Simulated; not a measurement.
Structures of GaPt₃: which is lowest?

Plane-wave DFT with scalar-relativistic PAW potentials, cutoff 420 eV, Γ-centred meshes chosen by cell and gap, Gaussian smearing with energies taken to zero width. Every cell was relaxed (cell and atoms) in a run of its own, within the symmetry of its start. Functional: PBE.

Relaxed structures (starts from databases or built by putting these elements on another compound's sites):
A. Pm-3m, 4 atoms in the computed cell, a = 3.942 Å; sites (symmetry × multiplicity) Ga m-3m × 1, Pt 4/mm.m × 3; start: database
B. Pm-3n, 8 atoms in the computed cell, a = 5.052 Å; sites (symmetry × multiplicity) Ga m-3. × 2, Pt -4m.2 × 6; start: built
C. P4/mbm, 16 atoms in the computed cell, a = 5.543 Å, c = 7.995 Å; sites (symmetry × multiplicity) Ga 2.mm × 4, Pt 4.. × 4 + m.2m × 4 + m.2m × 4; start: database
D. P6_3/mmc, 8 atoms in the computed cell, a = 4.318 Å, c = 7.973 Å; sites (symmetry × multiplicity) Ga -6m2 × 2, Pt -6m2 × 2 + 3m. × 4; start: built
E. P6_3/mmc, 8 atoms in the computed cell, a = 5.621 Å, c = 4.502 Å; sites (symmetry × multiplicity) Ga -6m2 × 2, Pt mm2 × 6; start: built

Rank them by energy. Could pressure change the order?

| structure | group | E − E(lowest) (meV/atom) | V (Å³/atom) | gap on mesh (eV) |
| --- | --- | --- | --- | --- |
| C | P4/mbm | 0.0 | 15.35 | 0.00 |
| A | Pm-3m | 15.4 | 15.32 | 0.00 |
| E | P6_3/mmc | 93 | 15.40 | 0.00 |
| D | P6_3/mmc | 172 | 16.09 | 0.00 |
| B | Pm-3n | 454 | 16.12 | 0.00 |

C is lowest, 15 meV/atom under A. The two lowest differ in volume by under 3 %, too little for a first-order estimate of what pressure does to that pair (other pairs aren't weighed here); with rigid cells even 3 % in favour of the higher one would need about 5 GPa. Other structures may lie lower than all of these, and vibrations aren't counted.

Spin-orbit coupling is left out, which matters for the bands of heavy elements.

Run times: 5 timed runs behind this (PBE cell relaxation; inputs of 4 to 16 atoms) took 42 s to 3.6 min of wall time each (median 2.1 min), on 1 to 4 threads of Arm Neoverse V2 or Intel Xeon 6975P-C (Granite Rapids). Launch command of the longest: `dft run input.yaml --threads 4 --pin off --max-ram 8192MiB --backend cpu --events-out ev --progress --plain --runs-dir out`. The hosts were shared, so the times are rough. The program was a development build.
